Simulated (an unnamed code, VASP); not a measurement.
Two plane-wave programs on Cr

```
Cr
1.0
     1.13458   -2.40343    0.00000
     1.13458    2.40343    0.00000
     0.00000    0.00000    4.18399
Cr
2
Direct
  0.14019 0.85981 0.75000
  0.85981 0.14019 0.25000
```

This isn't the form of Cr at room conditions, which is bcc.

Alike in both runs: functional PBEsol; k mesh 20 × 20 × 10; occupations gaussian, width 0.1 eV; no spin polarisation.

The unnamed code relaxed the structure, and its values are those at the end. VASP's run is a single point on that final structure, the one shown.

|  | VASP | unnamed code |
| --- | --- | --- |
| version | VASP 6.6.1 | unnamed code |
| potentials or method | VASP PAW PBE potentials, release 64 (Cr_pv) | scalar-relativistic, plane waves, PAW |
| plane-wave cutoff (eV) | 520 | 420 |
| valence electrons in the cell | 24 | 28 |

|  | VASP | unnamed code | unnamed code less VASP |
| --- | --- | --- | --- |
| gap on the k mesh at the Fermi level (eV) | none | none | - |
| pressure (GPa) | -0.5 | 0.0 | +0.50 |

A gap of «none» marks a metal or a gap that the smearing closes. The two sets of potentials don't hold the same shells in valence.

Caveats: the PAW data sets were made with another functional, which shifts forces and pressure a little (VASP); the run has no spin polarisation. Spin polarisation is off, so any magnetic state and its effect on volume and gap are missing.
